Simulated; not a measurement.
## HfCo: the effect of fixed moment

HfCo:

```
Hf Co
1.0
     3.16400    0.00000    0.00000
     0.00000    3.16400    0.00000
     0.00000    0.00000    3.16400
Hf Co
1 1
Direct
  0.50000 0.50000 0.50000
  0.00000 0.00000 0.00000
```

Alike in all runs:

* Program: an electronic-structure code
* Task: single point
* Functional: PBE
* Potentials or basis: built-in PAW
* Cutoff: 420 eV (not typed: the program's choice for these potentials)
* k mesh: 7 × 7 × 7
* Occupations: fermi-dirac, width 0.05 eV

| fixed moment | spin | starting moments | energy over the lowest run (meV/atom) | pressure (GPa) |
| --- | --- | --- | --- | --- |
| 0 | collinear spin, program default start | - | 27.4 | -1.5 |
| 0.5 | collinear spin, ferromagnetic start | [0.0, 0.5] μB | 2.5 | -0.7 |
| 1 | collinear spin, ferromagnetic start | [0.0, 1.0] μB | 0.0 | 0.4 |
| 1.5 | collinear spin, ferromagnetic start | [0.0, 1.5] μB | 94.8 | 2.2 |
| 2 | collinear spin, ferromagnetic start | [0.0, 2.0] μB | 262.3 | 4.4 |
| 2.5 | collinear spin, ferromagnetic start | [0.0, 2.5] μB | ? | ? |
| 3 | collinear spin, ferromagnetic start | [0.0, 3.0] μB | 665.0 | 10.4 |
| 4 | collinear spin, ferromagnetic start | [0.0, 4.0] μB | 1303.3 | 17.4 |

Task: What does the run with fixed moment 2.5 give?

Result: Energy over the lowest run 453.1 meV/atom; pressure 7.0 GPa.

Worked out: A parabola through the other rows of the energy over the lowest run, of slope 428 meV/atom per unit of fixed moment there, gives 425.4 meV/atom, against the run's 453.1. A parabola through the other rows of the pressure, of slope 5.66 GPa per unit of fixed moment there, gives 7.1 GPa, against the run's 7.0.

Caveats: the total moment is fixed, so each spin has its own Fermi level; the thresholds are loose for stress.

Cost: 8 timed runs behind this (PBE single point; inputs of 2 atoms) took 0.54 to 1.1 s of wall time each (median 0.98 s), on 2 threads of Intel Xeon Platinum 8488C (Sapphire Rapids). Launch command: `dft run input.yaml --threads 2 --pin off --max-ram 5632MiB --backend cpu --events-out ev --progress --plain --runs-dir out`. The hosts were shared with other jobs. The program was a development build.
